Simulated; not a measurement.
# KNbO3 (Pm-3m): from the first guess to the electronic structure, part 2 of 2

Task: find the zero-pressure cell of KNbO3 (Pm-3m) and describe its electrons.

DFT PBE, scalar-relativistic, plane waves, PAW. Earlier steps stand in the parts before. Spin polarisation is switched off on purpose; where the compound carries moments, volume, stiffness and gap are then not the real material's.

**6. The electronic structure**

Input file input.yaml:

```yaml
crystal:
  lattice:
    - [4.0264066459, 0.0, 0.0]
    - [0.0, 4.0264066459, 0.0]
    - [0.0, 0.0, 4.0264066459]
  atoms:
    - { symbol: K, position: [0.0, 0.0, 0.0] }
    - { symbol: Nb, position: [0.5, 0.5, 0.5] }
    - { symbol: O, position: [0.0, 0.5, 0.5] }
    - { symbol: O, position: [0.5, 0.0, 0.5] }
    - { symbol: O, position: [0.5, 0.5, 0.0] }
basis:
  ecutwfc: 420
  ecutrho_ratio: 4
kpoints:
  mp_grid: { grid: [8, 8, 8] }
  band_path:
    path:
      - [[0.0, 0.0, 0.0], [0.0, 0.5, 0.0], [0.5, 0.5, 0.0], [0.0, 0.0, 0.0], [0.5, 0.5, 0.5], [0.0, 0.5, 0.0]]
      - [[0.5, 0.5, 0.5], [0.5, 0.5, 0.0]]
    npoints: 14
hamiltonian:
  xc: pbe
scf:
  occupations: { method: gaussian, width: 0.05 }
  n_extra_bands: 17
output:
  forces: true
  stress: true
  eigenvalues: true
  populations: true
  dos: { projected: true, de: 0.02, nscf_kmesh: { grid: [12, 12, 12] } }
  bader: true
```

On the command line:

```console
> dft run input.yaml --threads 1 --pin off --max-ram 2560MiB --backend cpu --events-out ev --progress --plain --runs-dir out
```

Log:

```text
Warning: RAYON_NUM_THREADS=1 ignored (pool sized by the plan → 1); use --threads N
scf.n_extra_bands = 17 over 20 filled bands (N_el = 40.0): the run solves 37 bands
Engine: dft, aarch64-unknown-linux-gnu
Pseudopotentials: kind: paw
Pseudopotential: K, paw, valence charge 9, recommended cutoff 420 eV (normal), K.paw
Pseudopotential: Nb, paw, valence charge 13, recommended cutoff 420 eV (normal), Nb.paw
Pseudopotential: O, paw, valence charge 6, recommended cutoff 420 eV (normal), O.paw
Functional definition: PBE
  parameter kappa = 0.804
  parameter beta = 0.06672455060314922
  exchange = pbe_x(kappa = kappa, mu = beta*pi^2/3)
  correlation = pbe_c(beta = beta)
Crystal: 5 atoms, lattice volume = 65.276 Å³
Basis set: ecut = 420 eV, 1309 PW (Γ), exchange–correlation on 54×54×54 points (8 copies of the dense FFT grid, shifted against one another)
Bands: 37, of which v1, the nominal top of the filled ones, is band 20 counted from 1 (19 counted from 0)
Symmetry: 48 space group operations
Space group: Pm-3m (ITA 221), of the structure as read, at distance tolerance 4.0e-5 Å
k-points: 35 of 512
Non-local potential: K, projectors of the file, l = 0: 3, l = 1: 2, l = 2: 2
Non-local potential: Nb, projectors of the file, l = 0: 3, l = 1: 2, l = 2: 2, l = 3: 1
Non-local potential: O, projectors of the file, l = 0: 2, l = 1: 2, l = 2: 1
PAW form: soft (Blöchl's): semilocal exchange-correlation on the pseudo side does not see the compensation charge
PAW one-centre angular grid: K, 110 points (default); XC on 64 Gauss nodes
PAW one-centre angular grid: Nb, 590 points (default); XC on 64 Gauss nodes
PAW one-centre angular grid: O, 110 points (default); XC on 64 Gauss nodes
Initial density: superposition of atomic densities (neutral atoms: chi_scale 0, normalization atom), corrected by the library's trained network
Initial wavefunctions: pseudopotential atomic-orbital guess
Functional: x = pbe(κ = 0.804, μ = 0.2195149727645171), c = pbe(β = 0.06672455060314922)
SCF iter   1: F=—  HF=-7797.525326 eV  |F-HF|=—  |Δ(HF+E_count)|=         —  Δρ=1.35e-3  dr2=2.79e-4  ethr=1.77e-3  ⟨swp⟩=5.7  Hψ=6353  notcnv=0  defer=106
preconditioner: auto → Resta (q_TF=auto, 2.514 Å⁻¹)  ε∞=3.0  [insulator: Δε(μ)=1.534 eV  Ē_g=17.690 eV  σ=0.050 eV  W_gap=1.00  n_scr=18 (ndim 8)  ℏωp=25.2 eV  f_vac=0.016  D(μ)=0.00/eV (n_scr^D=0)  ε∞_Penn≈3.0]
SCF iter   2: F=—  HF=-7797.525922 eV  |F-HF|=—  |Δ(HF+E_count)|=   5.96e-4  Δρ=7.29e-4  dr2=1.36e-4  ethr=6.98e-7  ⟨swp⟩=2.4  Hψ=2297  notcnv=0  defer=194
SCF iter   3: F=—  HF=-7797.525988 eV  |F-HF|=—  |Δ(HF+E_count)|=   6.59e-5  Δρ=3.35e-4  dr2=4.68e-5  ethr=3.40e-7  ⟨swp⟩=2.0  Hψ=1399  notcnv=0  defer=194
SCF iter   4: F=—  HF=-7797.526862 eV  |F-HF|=—  |Δ(HF+E_count)|=   8.74e-4  Δρ=8.57e-5  dr2=4.20e-6  ethr=1.17e-7  ⟨swp⟩=2.2  Hψ=1465  notcnv=0  defer=194
SCF iter   5: F=—  HF=-7797.526863 eV  |F-HF|=—  |Δ(HF+E_count)|=   3.86e-7  Δρ=4.11e-5  dr2=6.01e-7  ethr=1.05e-8  ⟨swp⟩=2.8  Hψ=1529  notcnv=0  defer=194
SCF iter   6: F=-7797.526863 eV  HF=-7797.526863 eV  |F-HF|=1.09e-8  |Δ(HF+E_count)|=   1.79e-7  Δρ=4.08e-6  dr2=1.15e-8  ethr=2.50e-10  ⟨swp⟩=8.6  Hψ=7161  notcnv=0
SCF 1 converged in 6 iterations: F = -7797.526863 eV  dr2 = 1.15e-8
NSCF: frozen V_eff on 86 k-points
NSCF: frozen V_eff on 84 k-points
SCF converged after 6 iterations
Free energy (F): -7797.526863 eV
Harris-Foulkes:  -7797.526863 eV  (|F-HF|=1.09e-8)
Internal energy: -7797.526863 eV  (E = F + TS)
E sigma→0 (E₀):  -7797.526863 eV
Fermi energy:    8.921166 eV
--- Per-component energies (eV) ---
  E_band       = -231.342877
  E_kinetic    = 1173.416772
  E_local      = -2399.325845  (includes V_loc(G=0)·N_el)
  E_nonlocal   = 269.977810
  E_hartree    = 813.555413
  E_xc         = -533.397030
  E_vxc        = -661.935916  (∫ρ·V_xc dr)
  E_paw        = -4327.125487  (= ΣΔE_a)
  E_vpaw       = -240.595778  (= ΣTr[D̂ρ^β])
  E_aug_tail   = 0.007235  (compensation charges beyond the density's cutoff)
  E_ewald      = -2794.635731
  E_smearing   = -0.000000  (= −TS)
  E_closure    = -0.000000  (closes the sum)
  Σ components = -7797.526863   (vs F -7797.526863, Δ=0.00e0)
--- Forces (eV/Å), atoms counted from 1 ---
  atom   1  K     -0.00000000     0.00000000     0.00000000
  atom   2  Nb     0.00000000     0.00000000    -0.00000000
  atom   3  O      0.00000000     0.00000000     0.00000000
  atom   4  O     -0.00000000    -0.00000000     0.00000000
  atom   5  O      0.00000000     0.00000000     0.00000000
  max |Σ_I F_I| component: 3.37e-29 eV/Å
--- Stress (GPa, compression-positive) ---
        0.000022       0.000000       0.000000
        0.000000       0.000022       0.000000
        0.000000       0.000000       0.000022
  P = ⅓ Tr σ = 0.0000 GPa (0.000 kbar)
--- Band table (eV; the first three rows and the last of 35) ---
  k-point 0: bands = ["-46.8134", "-22.8710", "-22.8710", "-22.8710", "-19.1842", "-8.9589", "-8.5223", "-8.5223", "-2.7219", "-2.7219", "-2.7219", "5.9257", "5.9257", "5.9257", "7.1217", "7.1217", "7.1217", "7.5019", "7.5019", "7.5019", "9.6865", "9.6865", "9.6865", "13.3554", "13.3554", "14.8120", "16.2352", "16.2352", "19.1373", "19.1373", "19.1373", "23.9870", "24.2150", "24.2150", "24.2150", "27.6341", "27.6341"]
  k-point 1: bands = ["-46.8132", "-22.8897", "-22.8704", "-22.8704", "-19.1805", "-8.9239", "-8.5192", "-8.4362", "-2.7170", "-2.7170", "-2.7037", "5.5696", "5.9011", "5.9011", "6.8789", "6.8789", "7.0557", "7.0757", "7.4264", "7.4264", "9.7021", "10.1492", "10.1492", "13.3579", "13.9740", "15.1262", "16.4261", "16.4356", "19.0470", "19.1830", "19.1830", "23.2916", "24.2490", "24.2490", "24.8313", "27.2646", "27.6414"]
  k-point 2: bands = ["-46.8125", "-22.9341", "-22.8688", "-22.8688", "-19.1718", "-8.9011", "-8.5118", "-8.1475", "-2.7052", "-2.7052", "-2.6595", "4.5572", "5.8287", "5.8287", "6.4156", "6.4156", "6.5273", "6.9021", "7.3627", "7.3627", "9.7401", "11.0656", "11.0656", "13.3636", "14.9796", "16.0379", "16.9010", "17.0213", "18.8358", "19.2624", "19.2624", "22.4677", "24.4074", "24.4074", "24.7136", "27.3382", "27.6751"]
  k-point 34: bands = ["-46.8080", "-22.9836", "-22.9836", "-22.9836", "-19.1360", "-7.6040", "-7.6040", "-7.6040", "-2.9494", "-2.9494", "-2.9494", "2.9101", "2.9101", "3.7074", "4.3454", "4.3454", "4.3454", "8.1557", "8.1557", "8.1557", "13.3732", "13.3732", "13.3732", "17.0326", "17.0326", "17.0326", "18.8237", "18.8237", "18.8360", "20.1619", "20.1619", "22.4813", "22.4813", "22.4813", "24.1099", "25.3416", "25.3416"]
--- Löwdin populations: 5 sites ---
  site symbol       q [e]
     0      K      8.1929
     1     Nb     11.5063
     2      O      6.7001
     3      O      6.7001
     4      O      6.7001
  spilling = 0.005017 (of n_electrons = 40.000000)
--- Bader charges: 5 sites ---
  site symbol  charge [e]  shift [e]
     0      K      0.8240     0.0000
     1     Nb      2.7494     0.0026
     2      O     -1.1912     0.0009
     3      O     -1.1912     0.0009
     4      O     -1.1912     0.0009
  estimated error of the sums over rays = 1.9e-4 e
```

Wall time 76 s (1 thread of Arm Neoverse N1, shared host); peak memory 0.38 GiB.

This gives: volume 13.055 Å³/atom, pressure 0.00 GPa, mesh gap 1.53 eV.

Levels next to the Fermi level at the named points, in eV from the valence-band top:

```tsv
point	filled	empty
Γ	-0.65 -0.65 -0.65	1.53 1.53 1.53
X	-1.46 -0.85 -0.85	1.64 4.07 4.07
M	-1.39 -1.39 -0.04	4.10 4.10 5.11
R	0.00 0.00 0.00	5.22 5.22 5.22
```

Highest filled and lowest empty level along the path:

```tsv
distance (1/Å)	highest filled (eV)	lowest empty (eV)
0.00	-0.65	1.53
0.17	-0.72	1.54
0.33	-0.78	1.57
0.50	-0.82	1.61
0.67	-0.84	1.63
0.84	-0.87	1.68
1.00	-1.02	2.19
1.17	-0.52	2.97
1.34	-0.18	3.68
1.50	-0.05	4.07
1.72	-0.10	3.97
1.95	-0.40	3.40
2.19	-0.76	2.59
2.43	-0.83	1.85
2.66	-0.65	1.53
2.95	-0.92	2.09
3.24	-0.66	3.17
3.53	-0.32	4.26
3.82	-0.06	5.03
4.09	-0.01	5.18
4.33	-0.13	4.63
4.57	-0.43	3.69
4.80	-0.91	2.58
5.04	-0.88	1.72
5.17	0.00	5.20
5.34	-0.01	4.94
5.51	-0.02	4.56
5.68	-0.03	4.25
5.84	-0.04	4.11
```

The density of states, summed over windows 1 eV wide (valence-band top at zero):

```tsv
from	to	total	O 2p	Nb 4d
-7	-6	0.00	0.00	0.00
-6	-5	0.62	0.38	0.22
-5	-4	2.13	1.43	0.54
-4	-3	3.60	2.49	0.89
-3	-2	4.14	3.21	0.74
-2	-1	4.08	3.73	0.17
-1	0	3.42	3.32	0.03
0	1	0.00	0.00	0.00
1	2	0.26	0.02	0.24
2	3	1.04	0.19	0.83
3	4	2.15	0.60	1.46
4	5	2.39	0.75	1.44
```

**7. Summary of results**

The summary covers parts 1 to 2.

```
         quantity                                                                      value
      space group                                                            Pm-3m (No. 221)
conventional cell  a = 4.026 Å, b = 4.026 Å, c = 4.026 Å, α = 90.00°, β = 90.00°, γ = 90.00°
           volume                                                             13.055 Å³/atom
         pressure                                                                   0.00 GPa
              gap                                              1.53 eV on the path, indirect
    Bader charges                                               K +0.82; Nb +2.75; O -1.19 e
```

**Reading.** The gap on the path is indirect, 1.53 eV, with the valence top at R and the conduction bottom at Γ; the top 0.3 eV of the valence band is led by O 2p (100 % of the projected weight), the lowest 0.5 eV of the conduction band by Nb 4d (93 % of the projected weight). It is the Kohn-Sham gap of a semilocal functional; such gaps usually fall short of measured ones. Bader charges of up to 2.7 e point to polar bonding. Nb gives up the most charge, +2.75 e by Bader's partition.
